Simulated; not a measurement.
# TlCl: energy along a strain

TlCl, Pm-3m, a = 3.834 Å (as given, not relaxed at this level: -3.2 GPa). The program: LDA, PAW, 420 eV, Γ-centred 8×8×8 mesh on 2 atoms, Gaussian smearing 0.05 eV; no spin polarisation. Cell vectors (Å): 3.834 0.000 0.000; 0.000 3.834 0.000; 0.000 0.000 3.834. The cell is strained by x per cent times the pattern (0 0 0 0 1 0) in the order xx yy zz yz xz xy (engineering shears), with fractional coordinates held. y is the free energy over the start, V0 = 28.179 Å³/atom. Symmetry makes y even in x. Points with a strain past 8.5 % were computed too (2) and aren't used here.

| x (%) | y (meV/atom) |
| --- | --- |
| -5.00 | 0.82 |
| 0.00 | 0.00 |
| 1.25 | 0.05 |
| 2.50 | 0.20 |
| 3.75 | 0.46 |
| 6.25 | 1.29 |
| 7.50 | ? |

Q: Fit y = c2 x² + c4 x⁴ to the other rows, get the stiffness along the pattern, and predict the missing energy.

A: Least squares on the rows shown. y = 0.03236 x² + 1.713×10⁻⁵ x⁴. The clamped-ion stiffness p·C·p = 2 × 0.3236 eV × 160.2 / 28.179 Å³ = 3.7 GPa, which is C55 in these axes (C44 of the cubic crystal) (second derivative at the start, which stands under stress). At x = 7.50 the fit asked for gives 1.87 meV/atom. The run gave 1.89 meV/atom, so the fit is 0.02 meV/atom too low, a small miss on the scale of the series.

Spin–orbit coupling is left out, which can shift energies with elements as heavy as these.

Run times: 9 of the runs behind this (LDA single point; inputs of 2 atoms) needed 1.3 to 3.2 s of wall time each (median 3.1 s), on one thread (processor not recorded). Launch command: `dft run input.yaml --threads 1 --pin off --max-ram 1228MiB --backend cpu --events-out ev --progress --plain --runs-dir out`. The program was a development build.
